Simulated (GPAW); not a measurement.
The system is TePd.

```
Te Pd
1.0
     4.15210    0.00000    0.00000
    -2.07605    3.59582    0.00000
     0.00000    0.00000    5.67190
Te Pd
2 2
Direct
  0.66667 0.33333 0.75000
  0.33333 0.66667 0.25000
  0.00000 0.00000 0.50000
  0.00000 0.00000 0.00000
```

```yaml
Program: GPAW 26.7.0
Task: relaxation of cell and atoms
Functional: PBEsol
Dispersion: D4
Potentials_or_basis: PAW data sets generated in the run's folder for this functional
Cutoff: 600 eV
Basis: pw
k_mesh: 5 × 5 × 3
Occupations: fermi-dirac, width 0.05 eV
Spin: no spin polarisation
```

At the start: pressure -3.5 GPa; volume 21.17 Å³/atom.

Problem. How do energy, volume and symmetry change on relaxing?

Solution. Over 8 steps the energy falls by 7.6 meV/atom and the volume is 20.55 Å³/atom (-2.9 %); space group P6_3/mmc (No. 194, to 0.05 Å).

The path:
| step | energy change (eV) | largest force (eV/Å) | pressure (GPa) | volume (Å³) |
| --- | --- | --- | --- | --- |
| 1 | 0.0000 | 0.0000 | -3.49 | 84.68 |
| 2 | -0.0086 | 0.0000 | -2.96 | 84.27 |
| 3 | -0.0296 | 0.0000 | 0.20 | 82.02 |
| 4 | -0.0297 | 0.0000 | 0.04 | 82.12 |
| 5 | -0.0298 | 0.0000 | -0.07 | 82.20 |
| 6 | -0.0302 | 0.0000 | -0.22 | 82.29 |
| 7 | -0.0305 | 0.0000 | -0.20 | 82.28 |
| 8 | -0.0306 | 0.0000 | -0.07 | 82.19 |

Final structure:
```xyz
4
Lattice="4.1259 0.0000 0.0000 -2.0630 3.5732 0.0000 0.0000 0.0000 5.5752" Properties=species:S:1:pos:R:3 pbc="T T T"
Te    2.0630    1.1911    4.1814
Te    0.0000    2.3821    1.3938
Pd    0.0000    0.0000    2.7876
Pd    0.0000    0.0000    0.0000
```

Caveat: the k mesh is coarse (spacing up to 0.37 Å⁻¹), so the values aren't converged; the real-space grid changes only in steps as the cell moves; pairwise dispersion overbinds metals, which lowers pressure and volume.

The PBEsol+D4 cell relaxation behind this (4 atoms in its input) needed 4.7 min of wall time on one thread of Arm Neoverse V2. The host was shared with other jobs.
